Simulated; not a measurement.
# SnSb (Fm-3m): a single-point run

Aim: a sound single-point run of SnSb (Fm-3m). The structure is shown as the input types it.

Program: an electronic-structure code. Level of theory: DFT PBE, scalar-relativistic, plane waves, PAW. These are calculated values, not measurements.

### Step 1. The starting structure

It takes space group Fm-3m (No. 225, cubic). Conventional cell: a = 6.130 Å, b = 6.130 Å, c = 6.130 Å, α = 90.00°, β = 90.00°, γ = 90.00°. Around Sn (site symmetry m-3m) lie 6 Sb at 3.07 Å. Around Sb (site symmetry m-3m) lie 6 Sn at 3.07 Å.

Coordinates:

```cif
data_structure
_symmetry_space_group_name_H-M 'P 1'
_symmetry_Int_Tables_number 1
_cell_length_a 4.3346
_cell_length_b 4.3346
_cell_length_c 4.3346
_cell_angle_alpha 60.000
_cell_angle_beta 60.000
_cell_angle_gamma 60.000
_cell_volume 57.59
loop_
_atom_site_label
_atom_site_type_symbol
_atom_site_fract_x
_atom_site_fract_y
_atom_site_fract_z
_atom_site_occupancy
Sn1 Sn 0.00000 0.00000 0.00000 1
Sb1 Sb 0.50000 0.50000 0.50000 1
```

### Step 2. Input and run

File input.yaml:

```yaml
crystal:
  lattice:
    - [0.0, 3.0650000133, 3.0650000133]
    - [3.0650000133, 0.0, 3.0650000133]
    - [3.0650000133, 3.0650000133, 0.0]
  atoms:
    - { symbol: Sn, position: [0.0, 0.0, 0.0] }
    - { symbol: Sb, position: [0.5, 0.5, 0.5] }
basis:
  ecutwfc: 420
  ecutrho_ratio: 4
kpoints:
  mp_grid: { grid: [1, 1, 1] }
hamiltonian:
  xc: pbe
scf:
  occupations: { method: gaussian, width: 0.05 }
  max_iter: 60
output:
  forces: true
  stress: true
```

Command:

```console
$ dft run input.yaml --threads 4 --pin off --max-ram 8192MiB --backend cpu --events-out ev --progress --plain --runs-dir out
```

What happens when this is run?

This run ends as converged. It gives a pressure of 59 GPa, which is large; a structure far from rest gives such values too, whatever the setting.

The suspect setting: kpoints.mp_grid.grid is [1, 1, 1]. One k-point can't sample the Brillouin zone of so small a cell.

The test: set kpoints.mp_grid.grid to [6, 6, 6].

Run times: of two timed runs behind this (inputs of 2 atoms), the shorter took 0.26 s of wall time and the longer 0.4 s, on 4 threads of Arm Neoverse V2. Among them: PBE single point, 0.4 s. The hosts were shared, and the program was a development build.
